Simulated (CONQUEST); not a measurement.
Runs of CONQUEST 1.3 on HfS2. Symmetry: P-3m1, No. 164, trigonal system. The conventional cell has a = 3.640 Å, b = 3.640 Å, c = 6.056 Å, α = 90.00°, β = 90.00°, γ = 120.00°. Hf (site symmetry -3m) has 6 S at 2.54 Å as nearest neighbours. Around S (site symmetry 3m) lie 3 Hf at 2.54 Å. The cell is a database's computed one.

```csv
task,level,potentials or basis,cell,gap on the mesh (eV),pressure (GPa),V0 of scaled cells (Å³/atom),B0 (GPa),largest force (eV/Å)
single point,PBE,"PseudoDojo NC PBE, DZP, grid cutoff 120 Ha","atoms moved at random, drawn with an rms of 0.05 Å",1.01,0.2,-,-,0.96
equation of state,PBE,"PseudoDojo NC PBE, DZ, grid of 36 × 60 × 60 points",as given,-,-,(a),99,-
equation of state,PBE,"PseudoDojo NC PBE, DZP, grid of 36 × 60 × 60 points",as given,-,-,23.56,92,-
equation of state,LDA,"PseudoDojo NC LDA, DZP, grid of 36 × 60 × 60 points",as given,-,-,(b),108,-
single point,PBE,"PseudoDojo NC PBE, DZP, grid cutoff 120 Ha",as given,1.07,1.7,-,-,(c)
```

Alike in all rows: no spin polarisation; k mesh 7 × 5 × 4; smearing fermi-dirac 0.05 eV.

Q: Estimate the missing entries.

A: (a) 23.59; (b) 22.11; (c) 0.33.

Caveats: the basis of atomic orbitals isn't converged, which shifts pressures, moduli and gaps; the cell was scaled at fixed shape and fractional positions, which overstates the stiffness of a crystal with free parameters, most of all of layers and chains (some runs); this functional lacks dispersion, which binds the layers, so the pressure and a relaxed spacing across them are unreliable (some runs); the box holds several primitive cells, so bands are folded and the points are those of the box's own zone (some runs); spin-orbit coupling is left out, which moves the levels of the heavy elements (some runs); an odd mesh through Γ misses points on the zone boundary, where band edges often lie (some runs); the DZP basis gives volumes some 2 % larger than converged bases do, and moduli off by several per cent (some runs).

A k mesh can miss the band edges, and the runs leave out spin-orbit coupling on Hf.

Wall-clock times: PBE single point (2 runs), 2 to 2.3 min each; PBE equation of state (2 runs), 4.3 to 8 min each; LDA equation of state, 6.2 min. They ran on one thread of various AMD EPYC and Intel Xeon processors. Each time covers all that its run computed. The hosts were shared, so the times are rough.
